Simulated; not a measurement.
# SiRh, space group Pm-3m: an all-electron equation of state

Computed with the Python package of the program (0.2.0).

Interactive session:
```pycon
>>> import dft as az
>>> from ase.eos import EquationOfState
>>> from ase.units import GPa
>>> import numpy as np
>>> vectors0 = np.array([
...     [2.983008, 0.0, 0.0],
...     [0.0, 2.983008, 0.0],
...     [0.0, 0.0, 2.983008],
... ])
>>> sites = [
...     ("Si", [0.5, 0.5, 0.5]),
...     ("Rh", [0.0, 0.0, 0.0]),
... ]
>>> def on_lattice(cell):
...     crystal = az.Crystal(lattice=az.Lattice.of(cell))
...     for symbol, position in sites:
...         crystal = crystal.atom(symbol, position)
...     return crystal
...
>>> volumes, energies = [], []
>>> for scale in np.linspace(0.94, 1.06, 7):
...     cell = vectors0 * scale ** (1 / 3)
...     calc = (
...         on_lattice(cell).calculation()
...         .functional("pbesol")
...         .occupations("gaussian", width=100 * az.meV)
...         .kpoints(10, 10, 10)
...         .pseudopotentials("all_electron", lapw=True)
...     )
...     r = calc.run().report
...     volumes.append(abs(np.linalg.det(cell)) / len(sites))
...     energies.append(r["free_energy_ev"] / len(sites))
...     print(f"{scale:.3f} {volumes[-1]:9.4f} A^3/atom {energies[-1]:16.5f} eV/atom  (estimated basis error {1000 * r['lapw_basis_errors']['total_ev_per_atom']:.2f} meV/atom)")
...
0.940   12.4756 A^3/atom     -69001.17765 eV/atom  (estimated basis error 0.07 meV/atom)
0.960   12.7410 A^3/atom     -69001.18298 eV/atom  (estimated basis error 0.07 meV/atom)
0.980   13.0065 A^3/atom     -69001.17989 eV/atom  (estimated basis error 0.07 meV/atom)
1.000   13.2719 A^3/atom     -69001.16943 eV/atom  (estimated basis error 0.07 meV/atom)
1.020   13.5373 A^3/atom     -69001.15257 eV/atom  (estimated basis error 0.07 meV/atom)
1.040   13.8028 A^3/atom     -69001.13014 eV/atom  (estimated basis error 0.07 meV/atom)
1.060   14.0682 A^3/atom     -69001.10286 eV/atom  (estimated basis error 0.07 meV/atom)
>>> v0, e0, bulk = EquationOfState(volumes, energies, eos="birchmurnaghan").fit()
>>> print(f"V0 = {v0:.4f} A^3/atom, B0 = {bulk / GPa:.1f} GPa")
V0 = 12.7704 A^3/atom, B0 = 240.9 GPa
```

A third-order Birch-Murnaghan fit through the 7 points has its minimum at 12.77 Å³ an atom, 3.8 % below the typed cell, with a bulk modulus of 241 GPa and dB/dP = 5.6. From that minimum the energy rises by 5.4 meV an atom on the compressed side and 80.2 meV on the expanded side. The window is off centre, so dB/dP is rough.

Notes:
- All-electron totals depend on functional, relativistic treatment and basis; only differences at equal settings carry meaning.
- No spin polarisation was allowed.
- For a metal this k-point mesh is coarse: on a finer one energies can move by several to tens of meV an atom and pressures by half a GPa or more, differences at one mesh by less.
- This cell is a computed structure, which may not be the phase found in nature.
- Hardware and time: 78 s on 1 thread of Arm Neoverse V2, with other jobs on the host, peak memory 0.43 GiB.
